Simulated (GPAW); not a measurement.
# FePt3 (Isoferroplatinum) (Pm-3m) in GPAW: convergence with k mesh

Aim: find how far k mesh must go before the results for FePt3 (Isoferroplatinum) settle, at LDA. This setting moves, with any that are tied to it; all else stays.

Everything below comes from runs of GPAW 26.7.0. Logs are shortened: lines on timing, memory, paths and dates and some standing lists are left out, and cuts for length are marked. The log counts tension as positive stress, the text compression.

## (1) The structure

It takes space group Pm-3m (No. 221, cubic). The conventional cell has a = 3.864 Å, b = 3.864 Å, c = 3.864 Å, α = 90.00°, β = 90.00°, γ = 90.00°. Around Pt (site symmetry 4/mmm) lie 8 Pt at 2.73 Å and 4 Fe at 2.73 Å. Fe (site symmetry m-3m) is surrounded by 12 Pt at 2.73 Å.

## (2) With k mesh 2 × 2 × 2

File run.py:

```python
from ase.dft.bandgap import bandgap
from ase.io import read, write
from ase.units import GPa
from gpaw import GPAW, PW

atoms = read('FePt3.xyz')
atoms.set_initial_magnetic_moments([0.0, 0.0, 0.0, 3.0])

calc = GPAW(mode=PW(600),
            xc='LDA',
            kpts={'size': (2, 2, 2), 'gamma': True},
            occupations={'name': 'fermi-dirac', 'width': 0.05},
            nbands=49,
            convergence={'density': 1e-05, 'energy': 1e-05},
            maxiter=100,
            txt='gpaw.txt')
atoms.calc = calc
energy = atoms.get_potential_energy()
forces = atoms.get_forces()
stress = atoms.get_stress()
calc.write('gs.gpw')
write('result.traj', atoms)
print(f'Energy: {energy:.6f} eV')
print('Forces (eV/A):')
print(forces.round(4))
print('Stress (GPa):', (stress / GPa).round(3))
print('Moments:', calc.get_magnetic_moments().round(3))
print('Fermi level:', round(calc.get_fermi_level(), 4), 'eV')
print(f'Gap: {bandgap(calc)[0]:.4f} eV, direct: {bandgap(calc, direct=True)[0]:.4f} eV')
```

File FePt3.xyz:

```xyz
4
Lattice="3.8640000000 0.0000000000 0.0000000000 0.0000000000 3.8640000000 0.0000000000 0.0000000000 0.0000000000 3.8640000000" Properties=species:S:1:pos:R:3 pbc="T T T"
Pt     1.9320000000      1.9320000000      0.0000000000
Pt     1.9320000000      0.0000000000      1.9320000000
Pt     0.0000000000      1.9320000000      1.9320000000
Fe     0.0000000000      0.0000000000      0.0000000000
```

Potentials or basis: the program's PAW data sets (release 1.2.1) made for this functional, pw.

The run is started by

```bash
> OMP_NUM_THREADS=1 python run.py
```

Run time: 27 s. Hardware: 1 thread of Arm Neoverse V1, shared host; peak memory 0.18 GiB.

Results:

```yaml
Free_energy: -34.0869 eV
Pressure: -13.5 GPa
Band_gap_on_the_k_mesh: none (metal or under the smearing width)
Net_moment: 3.22 μB per cell
Site_moments: Pt +0.14; Fe +2.73 μB
```

## (3) With k mesh 3 × 3 × 3

run.py: that of step 2 with these lines changed.

```diff
@@ -10,3 +10,3 @@
             xc='LDA',
-            kpts={'size': (2, 2, 2), 'gamma': True},
+            kpts={'size': (3, 3, 3), 'gamma': True},
             occupations={'name': 'fermi-dirac', 'width': 0.05},
```

FePt3.xyz is that of step 2.

Potentials or basis: the program's PAW data sets (release 1.2.1) made for this functional, pw.

The run is started by

```bash
> OMP_NUM_THREADS=1 python run.py
```

It took 29 s on 1 thread of Arm Neoverse V1, shared host; peak memory 0.18 GiB.

Results:

| Quantity | Value |
| --- | --- |
| Free energy | -34.5553 eV |
| Pressure | -9.0 GPa |
| Band gap on the k mesh | none (metal or under the smearing width) |
| Net moment | 3.75 μB per cell |
| Site moments | Pt +0.26; Fe +2.90 μB |

## (4) With k mesh 4 × 4 × 4

run.py: that of step 3 with these lines changed.

```diff
@@ -10,3 +10,3 @@
             xc='LDA',
-            kpts={'size': (3, 3, 3), 'gamma': True},
+            kpts={'size': (4, 4, 4), 'gamma': True},
             occupations={'name': 'fermi-dirac', 'width': 0.05},
```

FePt3.xyz is that of step 3.

The run is started by

```bash
> OMP_NUM_THREADS=1 python run.py
```

Run time: 57 s. Hardware: 1 thread of Arm Neoverse V1, shared host; peak memory 0.2 GiB.

Results (log left out):

- Free energy: -34.4334 eV
- Pressure: -8.7 GPa
- Band gap on the k mesh: none (metal or under the smearing width)
- Net moment: 4.16 μB per cell
- Site moments: Pt +0.34; Fe +3.06 μB

## (5) With k mesh 5 × 5 × 5

run.py: that of step 4 with these lines changed.

```diff
@@ -10,3 +10,3 @@
             xc='LDA',
-            kpts={'size': (4, 4, 4), 'gamma': True},
+            kpts={'size': (5, 5, 5), 'gamma': True},
             occupations={'name': 'fermi-dirac', 'width': 0.05},
```

FePt3.xyz is that of step 4.

The run is started by

```bash
> OMP_NUM_THREADS=1 python run.py
```

Wall time 59 s (1 thread of Arm Neoverse V1, shared host); peak memory 0.2 GiB.

It converged, with:

```yaml
Free_energy: -34.3669 eV
Pressure: -7.6 GPa
Band_gap_on_the_k_mesh: none (metal or under the smearing width)
Net_moment: 4.45 μB per cell
Site_moments: Pt +0.42; Fe +3.11 μB
```

## (6) With k mesh 6 × 6 × 6

run.py: that of step 5 with these lines changed.

```diff
@@ -10,3 +10,3 @@
             xc='LDA',
-            kpts={'size': (5, 5, 5), 'gamma': True},
+            kpts={'size': (6, 6, 6), 'gamma': True},
             occupations={'name': 'fermi-dirac', 'width': 0.05},
```

FePt3.xyz is that of step 5.

Potentials or basis: the program's PAW data sets (release 1.2.1) made for this functional, pw.

The run is started by

```bash
> OMP_NUM_THREADS=1 python run.py
```

Run time: 2 min. Hardware: 1 thread of Arm Neoverse V1, shared host; peak memory 0.24 GiB.

Results (log left out):

* Free energy: -34.3176 eV
* Pressure: -7.6 GPa
* Band gap on the k mesh: none (metal or under the smearing width)
* Net moment: 4.29 μB per cell
* Site moments: Pt +0.38; Fe +3.07 μB

## (7) With k mesh 8 × 8 × 8

run.py: that of step 6 with these lines changed.

```diff
@@ -10,3 +10,3 @@
             xc='LDA',
-            kpts={'size': (6, 6, 6), 'gamma': True},
+            kpts={'size': (8, 8, 8), 'gamma': True},
             occupations={'name': 'fermi-dirac', 'width': 0.05},
```

FePt3.xyz is that of step 6.

The run is started by

```bash
> OMP_NUM_THREADS=1 python run.py
```

Run time: 3.3 min. Hardware: 1 thread of Arm Neoverse V1, shared host; peak memory 0.28 GiB.

Results (log left out):

- Free energy: -34.3489 eV
- Pressure: -8.2 GPa
- Band gap on the k mesh: none (metal or under the smearing width)
- Net moment: 4.03 μB per cell
- Site moments: Pt +0.31; Fe +3.02 μB

## (8) With k mesh 9 × 9 × 9

run.py: that of step 7 with these lines changed.

```diff
@@ -10,3 +10,3 @@
             xc='LDA',
-            kpts={'size': (8, 8, 8), 'gamma': True},
+            kpts={'size': (9, 9, 9), 'gamma': True},
             occupations={'name': 'fermi-dirac', 'width': 0.05},
```

FePt3.xyz is that of step 7.

Potentials or basis: the program's PAW data sets (release 1.2.1) made for this functional, pw.

The run is started by

```bash
> OMP_NUM_THREADS=1 python run.py
```

gpaw.txt:

```text
__  _  _
 | _ |_)|_||  |
 |__||  | ||/\| - 26.7.0

Input parameters:
  mode=PW(ecut=600.0),
  convergence={'density': 1e-05, 'energy': 1e-05},
  kpts=MonkhorstPack(size=(9, 9, 9), gamma=True),
  maxiter=100,
  nbands=49,
  occupations=Occupations(name='fermi-dirac', width=0.05),
  xc=XC(name='LDA')

Diagonalizing LCAO Hamiltonian
Converting LCAO to pw mode
   .--------.
  /|        |
 * |        |
 | |        |
 |Pt        |
 | .-Pt-----.
 |/    Pt  /
 Fe-------*

Atoms  # Å, Bohr magnetons
|   | symbol |        x |        y |        z |    initial magnetic moments |
|---|--------|----------|----------|----------|-----------------------------|
| 0 |     Pt | 1.932000 | 1.932000 | 0.000000 | ( 0.0000,  0.0000,  0.0000) |
| 1 |     Pt | 1.932000 | 0.000000 | 1.932000 | ( 0.0000,  0.0000,  0.0000) |
| 2 |     Pt | 0.000000 | 1.932000 | 1.932000 | ( 0.0000,  0.0000,  0.0000) |
| 3 |     Fe | 0.000000 | 0.000000 | 0.000000 | ( 0.0000,  0.0000,  3.0000) |

Unit cell  # Å
| periodic |        x |        y |        z |  lengths |    angles |
|----------|----------|----------|----------|----------|-----------|
|      yes | 3.864000 | 0.000000 | 0.000000 | 3.864000 | 90.000000 |
|      yes | 0.000000 | 3.864000 | 0.000000 | 3.864000 | 90.000000 |
|      yes | 0.000000 | 0.000000 | 3.864000 | 3.864000 | 90.000000 |

Number of symmetries: 48
Symmetry operations  # r_c * U_cc + t_c -> r_c
|    | kind |            matrix            |
|----|------|------------------------------|
|  0 |  E   |  1, 0, 0,  0, 1, 0,  0, 0, 1 |
|  1 |  σ   |  1, 0, 0,  0, 1, 0,  0, 0,-1 |
|  2 |  σ   |  1, 0, 0,  0, 0, 1,  0, 1, 0 |
|  3 |  C4  |  1, 0, 0,  0, 0, 1,  0,-1, 0 |
|  4 |  C4  |  1, 0, 0,  0, 0,-1,  0, 1, 0 |
|  5 |  σ   |  1, 0, 0,  0, 0,-1,  0,-1, 0 |
|  6 |  σ   |  1, 0, 0,  0,-1, 0,  0, 0, 1 |
|  7 |  C2  |  1, 0, 0,  0,-1, 0,  0, 0,-1 |
|  8 |  σ   |  0, 1, 0,  1, 0, 0,  0, 0, 1 |
|  9 |  C2  |  0, 1, 0,  1, 0, 0,  0, 0,-1 |
| 10 |  C3  |  0, 1, 0,  0, 0, 1,  1, 0, 0 |
| 11 |  S6  |  0, 1, 0,  0, 0, 1, -1, 0, 0 |
| 12 |  S6  |  0, 1, 0,  0, 0,-1,  1, 0, 0 |
| 13 |  C3  |  0, 1, 0,  0, 0,-1, -1, 0, 0 |
| 14 |  C4  |  0, 1, 0, -1, 0, 0,  0, 0, 1 |
| 15 |  S4  |  0, 1, 0, -1, 0, 0,  0, 0,-1 |
| 16 |  C3  |  0, 0, 1,  1, 0, 0,  0, 1, 0 |
| 17 |  S6  |  0, 0, 1,  1, 0, 0,  0,-1, 0 |
| 18 |  σ   |  0, 0, 1,  0, 1, 0,  1, 0, 0 |
| 19 |  C4  |  0, 0, 1,  0, 1, 0, -1, 0, 0 |
| 20 |  C2  |  0, 0, 1,  0,-1, 0,  1, 0, 0 |
| 21 |  S4  |  0, 0, 1,  0,-1, 0, -1, 0, 0 |
| 22 |  S6  |  0, 0, 1, -1, 0, 0,  0, 1, 0 |
| 23 |  C3  |  0, 0, 1, -1, 0, 0,  0,-1, 0 |
| 24 |  S6  |  0, 0,-1,  1, 0, 0,  0, 1, 0 |
| 25 |  C3  |  0, 0,-1,  1, 0, 0,  0,-1, 0 |
| 26 |  C4  |  0, 0,-1,  0, 1, 0,  1, 0, 0 |
| 27 |  σ   |  0, 0,-1,  0, 1, 0, -1, 0, 0 |
| 28 |  S4  |  0, 0,-1,  0,-1, 0,  1, 0, 0 |
| 29 |  C2  |  0, 0,-1,  0,-1, 0, -1, 0, 0 |
| 30 |  C3  |  0, 0,-1, -1, 0, 0,  0, 1, 0 |
| 31 |  S6  |  0, 0,-1, -1, 0, 0,  0,-1, 0 |
| 32 |  C4  |  0,-1, 0,  1, 0, 0,  0, 0, 1 |
| 33 |  S4  |  0,-1, 0,  1, 0, 0,  0, 0,-1 |
| 34 |  S6  |  0,-1, 0,  0, 0, 1,  1, 0, 0 |
| 35 |  C3  |  0,-1, 0,  0, 0, 1, -1, 0, 0 |
| 36 |  C3  |  0,-1, 0,  0, 0,-1,  1, 0, 0 |
| 37 |  S6  |  0,-1, 0,  0, 0,-1, -1, 0, 0 |
| 38 |  σ   |  0,-1, 0, -1, 0, 0,  0, 0, 1 |
| 39 |  C2  |  0,-1, 0, -1, 0, 0,  0, 0,-1 |
| 40 |  σ   | -1, 0, 0,  0, 1, 0,  0, 0, 1 |
[... 99 lines left out ...]
    |    s |        |      21.730 |    1.164 |
    |    p |        |      25.780 |    1.058 |
    |    d |        |      19.459 |    1.058 |

    Using partial waves for Fe as LCAO basis

Reference energy: -1534848.185977  # eV

eigensolver:
  PPCG
  Converge bands: occupied
  niter=2

density mixing:
  MSR1-Mixer
  Pratt-step length: 0.05
  Maximum mixing coefficient: 0.75
  Old densities: 10
  SVD Regularization: 0.005
  Good broyden scale: 1.0
  Trust region scale: 1.0
  Backstep threshold: 4.0
  History deletion threshold: 6.0
  Fourier metric: weight=20.0, sigma=0.015

occupation numbers:
  Fermi-Dirac:
    width: 0.0500  # eV

poisson solver:
  ecut: 4800.0  # eV

xc functional:
  name: None

convergence criteria:
- Maximum integral of absolute [dens]ity change: 1e-05 electrons / valence electron
- Maximum [total energy] change in last 3 cyles: 1e-05 eV / valence electron
- Maximum integral of absolute [eigenst]ate change: 4e-08 eV^2 / valence electron
maximum number of iterations: 100

SCF iterations
|iter     | |      energy | eigst |  dens |  magmom |
|---------|-|-------------|-------|-------|---------|
|iter:   1| |  -39.624389 | +0.44 |       |  +3.0017|
|iter:   2| |  -35.823712 | -1.42 | -0.75 |  +2.9433|
|iter:   3| |  -35.280152 | -2.53 | -1.09 |  +2.9724|
|iter:   4| |  -34.683398 | -2.07 | -1.17 |  +3.1238|
|iter:   5| |  -34.389674 | -2.27 | -1.25 |  +3.2714|
|iter:   6| |  -34.329072 | -3.32 | -1.49 |  +3.3590|
|iter:   7| |  -34.338656 | -3.47 | -1.74 |  +3.5989|
|iter:   8| |  -34.334343 | -3.44 | -1.79 |  +3.8310|
|iter:   9| |  -34.333580 | -4.09 | -2.16 |  +3.9657|
|iter:  10| |  -34.333244 | -5.51 | -2.76 |  +3.9902|
|iter:  11| |  -34.333019 | -5.94 | -3.07 |  +3.9983|
|iter:  12| |  -34.333018c| -7.06 | -3.98 |  +3.9985|
|iter:  13| |  -34.333015c| -7.57c| -4.27 |  +3.9990|
|iter:  14| |  -34.333018c| -8.27c| -4.51 |  +3.9991|
|iter:  15| |  -34.333020c| -8.59c| -4.99 |  +3.9991|
|iter:  16| |  -34.333019c| -9.12c| -5.43c|  +3.9992|

Converged in 16 steps
Energy contributions relative to reference atoms: (reference = -1534848.185977)

Energy contributions:
  Kinetic:         -14.334281
  Coulomb:           9.917256
  Zero:             -1.732349
  External:          0.000000
  Xc:              -28.162204
  Entropy:          -0.042881
  Spinorbit:         0.000000
  ----------------------------
  Free energy:     -34.354460
  Extrapolated:    -34.333019

dipole moment: (-22.774844, -22.774844, -22.774844)  # |e|*Ang

Total magnetic moment: (0.000000, 0.000000, 3.999159)

Local magnetic moments
|        x |        y |        z |
|----------|----------|----------|
| 0.000000 | 0.000000 | 0.305408 |  # Pt   0
| 0.000000 | 0.000000 | 0.305408 |  # Pt   1
| 0.000000 | 0.000000 | 0.305408 |  # Pt   2
| 0.000000 | 0.000000 | 3.011018 |  # Fe   3

Fermi level: 11.440
Eigenvalues  # (at kpt = [0.000, 0.000, 0.000])
| band index |      eig [eV] | occ [0-1] |      eig [eV] | occ [0-1] |
|------------|---------------|-----------|---------------|-----------|
|          0 |       -41.820 |     1.000 |       -41.617 |     1.000 |
|        ... |               |           |               |           |
|         16 |         7.660 |     1.000 |         8.469 |     1.000 |
|         17 |         7.660 |     1.000 |         8.469 |     1.000 |
|         18 |         7.660 |     1.000 |         8.469 |     1.000 |
|         19 |         9.243 |     1.000 |        10.326 |     1.000 |
|         20 |         9.243 |     1.000 |        10.326 |     1.000 |
|         21 |        10.586 |     1.000 |        11.607 |     0.034 |
[... 8 lines left out ...]
|         30 |        12.968 |     0.000 |        13.158 |     0.000 |
|         31 |        12.968 |     0.000 |        13.158 |     0.000 |
|        ... |               |           |               |           |
|         48 |        32.318 |     0.000 |        32.434 |     0.000 |

No gap
No difference between direct/indirect transitions

Forces  # eV/Ang
|        x |        y |        z |
|----------|----------|----------|
|  0.00000 |  0.00000 | -0.00000 |  # Pt   0
|  0.00000 | -0.00000 |  0.00000 |  # Pt   1
| -0.00000 |  0.00000 |  0.00000 |  # Pt   2
|  0.00000 |  0.00000 | -0.00000 |  # Fe   3

Stress tensor  # eV/Ang^3
|        x |        y |        z |
|----------|----------|----------|
| 0.051287 | 0.000000 | 0.000000 |
| 0.000000 | 0.051287 | 0.000000 |
| 0.000000 | 0.000000 | 0.051287 |

# Writing to gs.gpw (mode='')
```

stdout:

```text
Energy: -34.333019 eV
Forces (eV/A):
[[ 0.  0. -0.]
 [ 0. -0.  0.]
 [-0.  0.  0.]
 [ 0.  0. -0.]]
Stress (GPa): [8.217 8.217 8.217 0.    0.    0.   ]
Moments: [0.305 0.305 0.305 3.011]
Fermi level: 11.4396 eV
Gap: 0.0000 eV, direct: 0.0000 eV
```

Wall time 3.3 min (1 thread of Arm Neoverse V1, shared host); peak memory 0.29 GiB.

What came out:

| Item | Value |
| --- | --- |
| Free energy | -34.3545 eV |
| Pressure | -8.2 GPa |
| Band gap on the k mesh | none (metal or under the smearing width) |
| Net moment | 4.00 μB per cell |
| Site moments | Pt +0.31; Fe +3.01 μB |

## (9) Summary

```csv
k mesh,"energy less the tightest run, at zero smearing (meV/atom)",pressure (GPa),largest site moment (μB),SCF cycles,CPU time (s),peak memory (GiB)
2 × 2 × 2,67.87,-13.51,2.73,15,27,0.18
3 × 3 × 3,-47.30,-9.02,2.90,16,29,0.18
4 × 4 × 4,-20.78,-8.70,3.06,14,57,0.2
5 × 5 × 5,-4.19,-7.64,3.11,15,59,0.2
6 × 6 × 6,9.68,-7.62,3.07,16,120,0.24
8 × 8 × 8,1.69,-8.22,3.02,16,200,0.28
9 × 9 × 9,0.00,-8.22,3.01,16,200,0.29
```

Against the tightest run, the pressure stays within 0.1 GPa from 8 × 8 × 8 on; the largest site moment stays within 0.02 μB from 8 × 8 × 8 on. Not settled before the last step: the energy (to 1 meV/atom). Meshes of other sizes hit other points, so gaps and Fermi surfaces needn't settle smoothly. The tightest run that finished is the yardstick and may itself not be fully converged.
